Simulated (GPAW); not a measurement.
The system is NbCo2.

```
Nb Co
1.0
     0.00000    3.38700    3.38700
     3.38700    0.00000    3.38700
     3.38700    3.38700    0.00000
Nb Co
2 4
Direct
  0.75000 0.75000 0.75000
  0.50000 0.50000 0.50000
  0.12500 0.62500 0.12500
  0.12500 0.12500 0.62500
  0.62500 0.12500 0.12500
  0.12500 0.12500 0.12500
```

- Program: GPAW 26.7.0
- Task: relaxation of cell and atoms
- Functional: PBEsol
- Potentials or basis: PAW data sets generated in the run's folder for this functional
- Cutoff: 600 eV
- Basis: pw
- k mesh: 5 × 5 × 5
- Occupations: fermi-dirac, width 0.05 eV
- Spin: collinear spin, ferromagnetic start
- Starting moments: [0.0, 0.0, 2.0, 2.0, 2.0, 2.0] μB

At the start: pressure -12.7 GPa; volume 12.95 Å³/atom.

Q: Where does the relaxation end?

A: Over 4 steps the energy falls by 25.5 meV/atom and the volume is 12.25 Å³/atom (-5.4 %); space group Fd-3m (No. 227, to 0.05 Å); moment 1.27 μB per cell.

Step by step:
| step | energy change (eV) | largest force (eV/Å) | pressure (GPa) | volume (Å³) |
| --- | --- | --- | --- | --- |
| 1 | 0.0000 | 0.0000 | -12.70 | 77.71 |
| 2 | -0.0390 | 0.0000 | -11.23 | 77.14 |
| 3 | -0.1504 | 0.0001 | 1.02 | 73.18 |
| 4 | -0.1529 | 0.0001 | -0.07 | 73.49 |

Final structure:
```cif
data_structure
_symmetry_space_group_name_H-M 'P 1'
_symmetry_Int_Tables_number 1
_cell_length_a 4.7015
_cell_length_b 4.7015
_cell_length_c 4.7015
_cell_angle_alpha 60.000
_cell_angle_beta 60.000
_cell_angle_gamma 60.000
_cell_volume 73.49
loop_
_atom_site_label
_atom_site_type_symbol
_atom_site_fract_x
_atom_site_fract_y
_atom_site_fract_z
_atom_site_occupancy
Nb1 Nb 0.75000 0.75000 0.75000 1
Nb2 Nb 0.50000 0.50000 0.50000 1
Co1 Co 0.12500 0.62500 0.12500 1
Co2 Co 0.12500 0.12500 0.62500 1
Co3 Co 0.62500 0.12500 0.12500 1
Co4 Co 0.12500 0.12500 0.12500 1
```

Caveat: each step starts from the last one's moments, so a moment once lost doesn't come back; the real-space grid changes only in steps as the cell moves.

The PBEsol cell relaxation behind this (6 atoms in its input) needed 9.4 min of wall time on one thread of Arm Neoverse V1. The host was shared with other jobs.
